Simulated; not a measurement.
Runs of the program on SiB6. It takes space group Pm-3m (No. 221, cubic). Conventional cell: a = 4.130 Å, b = 4.130 Å, c = 4.130 Å, α = 90.00°, β = 90.00°, γ = 90.00°. Around Si (site symmetry m-3m) lie 24 B at 3.05 Å. B (site symmetry 4mm) is surrounded by 5 B at 1.69 to 1.73 Å.

```tsv
level	gap on the mesh (eV)	pressure (GPa)	relaxed volume (Å³/atom)
PBE+D3(BJ)-ATM	0.14	0.0	(a)
PBE+D3(BJ)	0.14	0.0	9.86
PBE	0.11	0.0	10.09
PBE+D4	0.14	0.0	(b)
```

Alike in all rows: task relaxation of cell and atoms; potentials or basis built-in PAW; no spin polarisation; cell relaxed; k mesh 7 × 7 × 7; cutoff (eV) 420; smearing fermi-dirac 0.05 eV.

Task: Fill in the values left out.

Result: (a) 9.89; (b) 9.83.

Caveats: odd divisions of the mesh miss points on the zone boundary, where band edges often lie, so the gap on the mesh can be too wide; the plane-wave basis is chosen anew once the cell has moved, so the energies of steps on either side of that aren't comparable.

A k mesh can miss the band edges.

Timing: 4 timed runs behind this (inputs of 7 atoms) needed 3.7 to 6.7 s of wall time each, on 4 threads of Arm Neoverse V1. The hosts were shared with other jobs. The program was a development build.
